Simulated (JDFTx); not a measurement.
Crystal: K2Se.

```xyz
3
Lattice="0.0000 3.8380 3.8380 3.8380 0.0000 3.8380 3.8380 3.8380 0.0000" Properties=species:S:1:pos:R:3 pbc="T T T"
Se    0.0000    0.0000    0.0000
K     5.7570    5.7570    5.7570
K     1.9190    1.9190    1.9190
```

| Property | Result |
| --- | --- |
| Program | JDFTx 1.7.0 (patched build) |
| Task | single point |
| Functional | PBE |
| Potentials or basis | PseudoDojo-SR-PBE-0.5-standard |
| Cutoff | 1170 eV |
| Density cutoff | 9361 eV |
| k mesh | 6 × 6 × 6 |
| Occupations | fermi-dirac, width 0.05 eV |
| Spin | no spin polarisation |

On this cell: pressure 0.5 GPa; largest force zero by symmetry; band gap on the k mesh 2.15 eV, indirect (least direct gap 2.29 eV).

The same run follows on a disturbed copy (atoms moved at random, drawn with an rms of 0.05 Å):

```
Se K
1.0
     0.00000    3.83800    3.83800
     3.83800    0.00000    3.83800
     3.83800    3.83800    0.00000
Se K
1 2
Cartesian
  0.0046 0.0290 -0.0228
  5.7748 5.7826 5.7601
  1.9341 1.8823 1.9528
```

Q: What changes?

A: The energy moves by +1.9 meV/atom; pressure 0.5 GPa; largest force 0.131 eV/Å; band gap on the k mesh 2.14 eV, indirect (least direct gap 2.27 eV).

Forces in eV/Å, atoms in the order of the input:
```
Se   0.035 -0.074  0.089
K   -0.015 -0.029 -0.011
K   -0.021  0.103 -0.078
```

Stress tensor (GPa, compression positive):
```
 0.48 -0.07  0.13
-0.07  0.48 -0.01
 0.13 -0.01  0.47
```

Caveats: the empty levels aren't tightly converged.

A k mesh can miss the band edges.

Run times: of two timed runs behind this (PBE single point; inputs of 3 atoms), the shorter took 3.9 min of wall time and the longer 25 min, on one thread of Intel Xeon Platinum 8488C (Sapphire Rapids). Launch command: `jdftx -c 1 -i K2Se.in -o K2Se.out`. The hosts were shared with other jobs, which can slow a run.
